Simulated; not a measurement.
# ZrPt3: the change of energy less free atoms and pressure with volume per atom

Periodic Kohn-Sham DFT of a crystal at fixed atoms; pressure and stress are positive in compression; the energy is the free energy less that of spherical unpolarised free atoms; site moments are those in the method's own spheres, positive along +z. The results are calculated, by an electronic-structure code.

Cell of the first row (space group Pm-3m, No. 221):
```
ZrPt3
1.0
      3.9085     0.0000     0.0000
      0.0000     3.9085     0.0000
      0.0000     0.0000     3.9085
Zr Pt
1 3
Direct
  0.00000 0.00000 0.00000
  0.00000 0.50000 0.50000
  0.50000 0.00000 0.50000
  0.50000 0.50000 0.00000
```

Settings of every row: method all-electron LAPW; functional LDA; relativity scalar; k mesh 9x9x9; filling fermi-dirac; smearing width 0.08 eV; basis error target 1 meV/atom; nucleus gaussian.

Atom start moment: 0 on all atoms.

Limits: no spin-orbit coupling on heavy atoms.

| row | volume per atom (Å³) | energy less free atoms (eV/atom) | pressure (GPa) |
| --- | --- | --- | --- |
| 1 | 14.927 | -8.7284 | 14.334 |
| 2 | 15.245 | -8.75 | 7.65 |
| 3 | 15.563 | -8.7592 | 1.717 |
| 4 | 15.721 | -8.7595 | -0.995 |
| 5 | 15.88 | -8.7573 | -3.548 |
| 6 | 16.039 | -8.7525 | -5.954 |
| 7 | 16.198 | -8.7455 | -8.218 |
| 8 | 16.516 | ? | ? |
| 9 | 16.833 | -8.6968 | -16.021 |

Question: what energy less free atoms and pressure should row 8 give?

Worked fit of energy less free atoms. Take u = (V_r/V)^(2/3) − 1 with V_r = 15.8 Å³ an atom, which is twice the finite (Eulerian) strain; such expansions in the strain, on which the Birch-Murnaghan equation of state is built, carry the rest volume and the bulk modulus. The shown rows have u = 0.03862, 0.02413, 0.01013, 0.00335, -0.00336, -0.00996, -0.01645, -0.04134. Least squares give energy less free atoms = −8.75871 − 0.3365 × u + 28.581 × u² + 11.9 × u³ eV/atom; a parabola predicts inner rows, each left out in turn, worse (root mean square 0.00019 against 4e-05 eV/atom). All shown rows lie on it to the printed digit. Its lowest point lies at u = 0.0059, or V = 15.66 Å³ an atom, and the curvature there gives the bulk modulus at fixed shape and fractions, B = (4/9)(1 + u)² E″(u)/V = 265 GPa. The withheld row has u = -0.02911, so the fit gives −8.75871 − 0.3365 × (-0.02911) + 28.581 × (-0.02911)² + 11.9 × (-0.02911)³ = -8.7250 eV/atom.

The calculation gave -8.725 eV/atom. The fit meets it to the printed digit.

Worked fit of pressure. Take u = (V_r/V)^(2/3) − 1 with V_r = 15.8 Å³ an atom, which is twice the finite (Eulerian) strain; such expansions in the strain, on which the Birch-Murnaghan equation of state is built, carry the rest volume and the bulk modulus. The shown rows have u = 0.03862, 0.02413, 0.01013, 0.00335, -0.00336, -0.00996, -0.01645, -0.04134. Least squares give pressure = −2.2781 + 381.193 × u + 1225.38 × u² + 1103 × u³ GPa; a parabola predicts inner rows, each left out in turn, worse (root mean square 0.018 against 0.0069 GPa). The rows lie off it by -0.001, 0.001, 0.007, -0.008, -0.003, 0.000, 0.004, -0.001 (root mean square 0.0042 GPa). The pressure vanishes at u = 0.0059, or V = 15.66 Å³ an atom, and there the bulk modulus at fixed shape and fractions is B = −V dP/dV = (2/3)(1 + u) dP/du = 265 GPa. The withheld row has u = -0.02911, so the fit gives −2.2781 + 381.193 × (-0.02911) + 1225.38 × (-0.02911)² + 1103 × (-0.02911)³ = -12.363 GPa.

The calculation gave -12.357 GPa. The fit lies 0.006 GPa (0.02 % of the column's range) below it; its largest miss of a shown row is 0.008 GPa.

Run times: 9 timed runs behind this (inputs of 4 atoms) took 71 s to 3.9 min of wall time each (median 1.9 min), on one thread of Arm Neoverse V1 or Intel Xeon Platinum 8488C (Sapphire Rapids). Launch command: `dft run input.yaml --threads 1 --pin off --max-ram 4096MiB --backend cpu --events-out ev --progress --plain --runs-dir out`. The hosts were shared with other jobs. The program was a development build.
